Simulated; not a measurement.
# HfPbO3: the effect of functional

The system is HfPbO3.

```xyz
5
Lattice="4.1555 0.0000 0.0000 0.0000 4.1555 0.0000 0.0000 0.0000 4.1555" Properties=species:S:1:pos:R:3 pbc="T T T"
Pb    0.0000    0.0000    0.0000
Hf    2.0777    2.0777    2.0777
O     2.0777    2.0777    0.0000
O     2.0777    0.0000    2.0777
O     0.0000    2.0777    2.0777
```

The cell comes from a database or a generator and needn't be the stable form of this composition.

Alike in all runs:

```yaml
Program: an electronic-structure code
Task: band structure
Potentials_or_basis: all-electron LAPW, scalar-relativistic
Cutoff: 397 eV (chosen from the basis error)
Basis_error_allowed: 0.002 eV/atom
k_mesh: 7 × 7 × 7
Occupations: fermi-dirac, width 0.05 eV
Spin: no spin polarisation
```

```tsv
functional	gap on the mesh (eV)	pressure (GPa)
PBEsol	2.62	-4.4
LDA	?	?
r2SCAN	3.17	-2.9
```

Task: What does the run with functional LDA give?

Result: gap on the mesh 2.59 eV; pressure -8.7 GPa.

Caveats: spin-orbit coupling is left out, which as a rule narrows the gap of such compounds by several tenths of an eV; the mesh misses the band edges, which the band path finds closer together.

Wall times with 5 atoms in the input: LDA band structure, 22 s; PBEsol band structure, 24 s; r2SCAN band structure, 25 s. They ran on 4 threads of Arm Neoverse V2. Each time covers all that its run computed. The hosts were shared, and the program was a development build.
